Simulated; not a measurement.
# Zn2NCl: a scan of SCF settings

We look at Zn2NCl: an experimental structure (space group Pna2_1), with 16 atoms per cell. Source: COD entry 4003881, which need not be the ambient phase.

```
CELL_PARAMETERS angstrom
6.13700 0.00000 0.00000
0.00000 7.39400 0.00000
0.00000 0.00000 5.94000
ATOMIC_POSITIONS crystal
Zn 0.37743 0.32463 0.67579
Zn 0.62257 0.67537 0.17579
Zn 0.12257 0.82463 0.17579
Zn 0.87743 0.17537 0.67579
Zn 0.02889 0.44746 0.32418
Zn 0.97111 0.55254 0.82418
Zn 0.47111 0.94746 0.82418
Zn 0.52889 0.05254 0.32418
Cl 0.58140 0.62220 0.62440
Cl 0.41860 0.37780 0.12440
Cl 0.91860 0.12220 0.12440
Cl 0.08140 0.87780 0.62440
N 0.07620 0.37340 0.62450
N 0.92380 0.62660 0.12450
N 0.42380 0.87340 0.12450
N 0.57620 0.12660 0.62450
```

Atoms are numbered from 1 in the order listed.

All numbers below come from DFT, PBE, PAW, plane waves, scalar-relativistic.

* Plane-wave cutoff: 420 eV
* k-point mesh: 3×3×4 (Γ-centred)
* Occupations: Gaussian smearing, 0.05 eV
* Spin: off

The starting density is a sum of atomic densities corrected by a trained network, so it is already close to self-consistency.

Gaps of semilocal functionals run low against measured ones.

Launched as:
```sh
dft run input.yaml --threads 2 --pin off --max-ram 5120MiB --backend cpu --events-out ev --progress --plain --runs-dir out
```

Machine: 2 threads of Intel(R) Xeon(R) Platinum 8175M CPU @ 2.50GHz (Skylake/Cascade Lake), on a shared host.

One run per row. The search for lower states is off throughout, and rows that name a mixer don't switch to direct minimisation unless they say so. “A, then B” is a new run with the settings A changed by B. Counts include iterations that the program adds to test a close or to solve more bands, and some failed runs stop two short of their limit.

```csv
settings,iteration limit,outcome,wall time (s),result against the default run
default SCF settings,default,converged in 7 iterations,17,reference
"linear mixing, β 0.5, no preconditioner",80,not converged after 80 iterations,80,slow
"linear mixing, β 0.5, no preconditioner, then iteration limit raised to 200",200,converged in 124 iterations,120,the same free energy
"linear mixing, β 0.5, no preconditioner, then Kerker preconditioner added",80,converged in 16 iterations,16,the same free energy
"linear mixing, β 0.5, no preconditioner, then β lowered to 0.125",80,converged in 35 iterations,27,the same free energy
cutoff 600 eV,default,converged in 8 iterations,22,"free energy shifted by -2.7 meV/atom, forces change by up to 0.001 eV/Å"
"Broyden, β 0.3, history 8, no preconditioner",80,converged in 7 iterations,12,the same free energy
"Anderson, β 3.0, history 8",80,input refused,0.04,"invalid value for `scf.mixing.beta`: must be finite and in (0, 1]; got 3"
"Anderson, β 3.0, history 8, then β lowered to 0.75",80,converged in 8 iterations,12,the same free energy
cutoff 180 eV,80,converged in 10 iterations,5.6,"free energy shifted by +7645 meV/atom, so these numbers say nothing of the material, forces change by up to 0.628 eV/Å, pressure 4.3 GPa against 1.5"
"Fermi–Dirac smearing, width 2.0 eV",80,converged in 9 iterations,36,"free energy shifted by -1692 meV/atom, zero-width estimate shifted by +758 meV/atom, so these numbers say nothing of the material, forces change by up to 0.500 eV/Å, pressure 17.3 GPa against 1.5"
"Anderson, β 1.0, backtracking line search",80,converged in 7 iterations,14,the same free energy
"Anderson, β 0.5, history 4, no preconditioner",80,converged in 8 iterations,12,the same free energy
iteration limit 10,10,converged in 7 iterations,12,the same free energy
"Fermi–Dirac width 0.0005 eV, no switch to direct minimisation",80,converged in 8 iterations,13,"free energy unchanged, zero-width estimate unchanged"
```

With the default settings (MSR1 mixing, preconditioner Resta) the run converges, with a gap of 2.04 eV on the k-mesh. At the default threshold and band count the same state takes 7 iterations at best (“default SCF settings”) and 124 at worst (“linear mixing, β 0.5, no preconditioner, then iteration limit raised to 200”). 2 of 15 runs gave no result.
